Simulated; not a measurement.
## BaTl4: pressure against volume

A database entry relaxed whole under r2SCAN (C2/m):

```
CELL_PARAMETERS angstrom
6.34969 -2.62984 0.03672
6.34969 2.62984 0.03672
-4.60326 0.00000 9.69953
ATOMIC_POSITIONS crystal
Ba 0.17410 0.17410 0.70915
Ba 0.82590 0.82590 0.29085
Tl 0.40231 0.40231 0.54868
Tl 0.59769 0.59769 0.45132
Tl 0.15673 0.15673 0.04184
Tl 0.84327 0.84327 0.95816
Tl 0.13190 0.13190 0.31988
Tl 0.86810 0.86810 0.68012
Tl 0.54368 0.54368 0.87982
Tl 0.45632 0.45632 0.12018
```

The cell was scaled uniformly, its shape held, and the atoms relaxed at each volume with plane-wave PAW DFT (r2SCAN, 500 eV, 7×7×3 Γ-centred mesh, fermi-dirac occupations of width 0.100 eV; no spin, no spin-orbit coupling). One row is withheld.

```
volume (Å³/atom)  energy over the lowest (meV/atom)  pressure (GPa)
          30.534                               12.6            2.28
          31.183                                5.3            1.43
          31.833                                1.3            0.69
          32.483                                0.0            0.03
          33.132                                  ?               ?
          33.782                                4.6           -1.06
          34.432                               10.0           -1.50
```

Problem. Fit the pressures of the other rows to the third-order Birch-Murnaghan form.

Solution. With f = [(V₀/V)^(2/3) − 1]/2 and P = 3B₀f(1 + 2f)^(5/2)[1 + 3(B₀′ − 4)f/2], least squares gives V₀ = 32.52 Å³ an atom, B₀ = 30.6 GPa and B₀′ = 5.3; the rows miss the fit by less than 0.01 GPa. The slope of the energies differs from these pressures by 0.05 GPa, since they are taken to zero smearing while pressures follow the free energy.

Problem. What does the withheld row hold?

Solution. The fit gives -0.54 GPa at 33.132 Å³; the run gave -0.55 GPa and 1.2 meV an atom.

Caveats: the shape of the cell was held, so B₀ is an upper bound where the axes differ in stiffness; 0 K, fixed nuclei; the symmetry was kept, and this need not be the phase that is stable at 0 K; one mesh for all volumes; every run is gapless at this level; the relaxed cell lies far from the entry, by an error of the functional or of the entry; pressure is positive in compression.

Cost: 8 timed runs behind this (inputs of 10 atoms) took 33 to 86 s of wall time each (median 42 s), on 4 threads of AMD EPYC 9R45 (Zen 5). Launch command: `dft run input.yaml --threads 4 --pin off --max-ram 10240MiB --backend cpu --events-out ev --progress --plain --runs-dir out`. The hosts were shared with other jobs. The program was a development build.
